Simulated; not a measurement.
Calculated quadrupolar parameters for AlH₃O₃

The cell is a Materials Project structure (computed, not necessarily an observed phase), atoms as given.

```
CELL_PARAMETERS angstrom
4.99653 0.00000 0.00000
-0.11435 5.03785 0.00000
-0.18996 -2.36756 4.45804
ATOMIC_POSITIONS crystal
Al 0.00844 0.34271 0.65190
Al 0.00769 0.68274 0.31329
H 0.40121 0.43898 0.00192
H 0.24922 0.09384 0.22081
H 0.24878 0.85322 0.79611
H 0.74915 0.77039 0.90451
H 0.61375 0.99996 0.53633
H 0.75918 0.20419 0.14952
O 0.21397 0.37520 0.99747
O 0.22411 0.03064 0.37404
O 0.20989 0.65709 0.62411
O 0.79543 0.61857 0.96318
O 0.79856 0.99941 0.60559
O 0.80694 0.37676 0.34144
```

Sites (sets of like atoms) are named by element and the number of their first atom in this list.

All values are calculated (DFT, PBE, plane waves and PAW, scalar-relativistic, 420 eV cutoff, Γ-centred 5×5×5 k-points, Fermi–Dirac smearing 0.02 eV), not measured.

Conventions: |V_zz| ≥ |V_yy| ≥ |V_xx|, η = (V_xx − V_yy)/V_zz, C_Q = eQV_zz/h. Directions are in the Cartesian axes of the cell vectors above, for the atom listed; none is given where the gradient is under 0.02 or η is above 0.95.

| site | first atom | first shell | V_zz (10²¹ V/m²) | η | direction of V_zz (x, y, z) |
| --- | --- | --- | --- | --- | --- |
| Al1 | 1 | 6 O at 1.91–1.93 Å | -0.60 | 0.48 | 0.21 0.55 0.81 |
| Al2 | 2 | 6 O at 1.88–1.97 Å | 0.88 | 0.66 | 0.81 -0.28 -0.52 |
| H3 | 3 | 1 O at 0.98 Å; also 1 O at 2.20 Å | 3.85 | 0.02 | 0.95 0.30 0.02 |
| H4 | 4 | 1 O at 0.98 Å; also 1 O at 2.19 Å | 3.98 | 0.05 | -0.17 -0.67 0.72 |
| H5 | 5 | 1 O at 0.97 Å; also 1 O at 2.35 Å | 4.22 | 0.05 | 0.16 0.58 0.80 |
| H6 | 6 | 1 O at 0.97 Å; also 1 O at 2.31 Å | 4.20 | 0.05 | -0.26 0.93 -0.24 |
| H7 | 7 | 1 O at 0.98 Å; also 1 O at 2.12 Å | 3.88 | 0.02 | 0.94 -0.16 0.31 |
| H8 | 8 | 1 O at 0.97 Å | 4.37 | 0.05 | 0.20 0.44 0.87 |
| O9 | 9 | 1 H at 0.98 Å, 2 Al at 1.93–1.97 Å | 10.92 | 0.27 | 0.98 0.22 0.03 |
| O10 | 10 | 1 H at 0.98 Å, 2 Al at 1.93 Å | 11.84 | 0.40 | 0.24 0.69 -0.68 |
| O11 | 11 | 1 H at 0.97 Å, 2 Al at 1.89–1.92 Å | 13.06 | 0.53 | 0.24 0.59 0.77 |
| O12 | 12 | 1 H at 0.97 Å, 2 Al at 1.91–1.92 Å | 12.18 | 0.41 | -0.33 0.91 -0.27 |
| O13 | 13 | 1 H at 0.98 Å, 2 Al at 1.92–1.95 Å | 10.92 | 0.31 | 0.97 -0.11 0.23 |
| O14 | 14 | 1 H at 0.97 Å, 2 Al at 1.88–1.91 Å | 13.28 | 0.50 | 0.28 0.42 0.87 |

At H3, H4, H5, H6, H7 and H8 V_zz points along its bond to O (within 2°) in each case. At O9, O10, O11, O12, O13 and O14 V_zz points along its shortest bond, to H (within 7°) in each case.

Hardware: 1 thread of Arm Neoverse V2 (aarch64; 8 cores open to the job, memory cap 2.5 GiB, no GPU), a shared host with a load of 0.7 a core. Wall time 33 s, CPU time 33 s, peak memory 0.45 GiB.
